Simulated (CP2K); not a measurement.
ScF3:

```
Sc F
1.0
     4.01245    0.00000    0.00000
     0.00000    4.01245    0.00000
     0.00000    0.00000    4.01245
Sc F
1 3
Direct
  0.00000 0.00000 0.00000
  0.00000 0.00000 0.50000
  0.00000 0.50000 0.00000
  0.50000 0.00000 0.00000
```

| Quantity | Value |
| --- | --- |
| Program | CP2K 2026.2 |
| Task | relaxation of cell and atoms |
| Functional | revPBE |
| Potentials or basis | POTENTIAL_UZH Sc GTH-PBE-q11, F GTH-PBE-q7; TZVP-MOLOPT-PBE-GTH basis |
| Density cutoff | 10204 eV |
| k mesh | 7 × 7 × 7 |
| Occupations | fermi-dirac, width 0.05 eV |
| Spin | no spin polarisation |

At the start: pressure 5.8 GPa; volume 16.15 Å³/atom.

How do energy, volume and symmetry change on relaxing?

Over 6 steps the energy falls by 17.1 meV/atom and the volume is 17.16 Å³/atom (+6.2 %); space group Pm-3m (No. 221, to 0.05 Å).

The path:
```
step  energy change (eV)  largest force (eV/Å)  volume (Å³)
   1              0.0000                0.0000        64.60
   2             -0.0099                0.0000        64.89
   3             -0.0679                0.0111        68.26
   4             -0.0684                0.0116        68.59
   5             -0.0684                0.0120        68.62
   6             -0.0685                0.0120        68.62
```

Final structure:
```xyz
4
Lattice="4.0941 0.0000 0.0000 0.0000 4.0941 0.0000 0.0000 0.0000 4.0941" Properties=species:S:1:pos:R:3 pbc="T T T"
Sc    0.0000    0.0000    0.0000
F     0.0000    0.0000    2.0471
F     0.0000    2.0471    0.0000
F     2.0471    0.0000    0.0000
```

Caveat: the potentials were made for another functional, which shifts forces and pressure; the basis of atomic orbitals isn't converged, which shifts pressures, moduli and gaps.

Cost: the revPBE cell relaxation behind this (4 atoms in its input) took 4.7 min of wall time on one thread of Arm Neoverse V1. The command was `OMP_NUM_THREADS=1 cp2k.psmp -i scf3_vcrelax.inp -o scf3_vcrelax.out`. The host was shared with other jobs, which can slow a run.
